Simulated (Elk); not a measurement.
## CuPd: equation of state with LDA

CuPd:

```xyz
2
Lattice="1.3546 0.7821 4.2190 -1.3546 0.7821 4.2190 0.0000 -1.5641 4.2190" Properties=species:S:1:pos:R:3 pbc="T T T"
Pd    0.0000    0.0000    6.3284
Cu    0.0000    0.0000    0.0000
```

The cell comes from a database or a generator and needn't be the stable form of this composition.

* Program: Elk 11.2.3 (patched build)
* Task: equation of state
* Functional: LDA
* Potentials or basis: APW+lo converged
* rgkmax: 10
* k mesh: 11 × 11 × 11
* Occupations: fermi-dirac, width 0.05 eV
* Spin: no spin polarisation

- Equilibrium volume: 12.69 Å³/atom
- Bulk modulus at fixed shape and positions: 208 GPa
- Pressure derivative of the bulk modulus: 5.3

Energy against volume, from the lowest point:
| volume (Å³/atom) | energy (meV/atom) |
| --- | --- |
| 12.604 | 0.00 |
| 12.872 | 1.26 |
| 13.140 | 9.28 |
| 13.408 | 23.18 |
| 13.676 | 42.23 |
| 13.945 | 65.76 |
| 14.213 | 93.26 |

All runs of the series together: 23 min on 2 threads of Arm Neoverse V2, on a shared host.

Caveat: the cell was scaled at fixed shape and fractional positions, which overstates the stiffness of a crystal with free parameters, most of all of layers and chains.
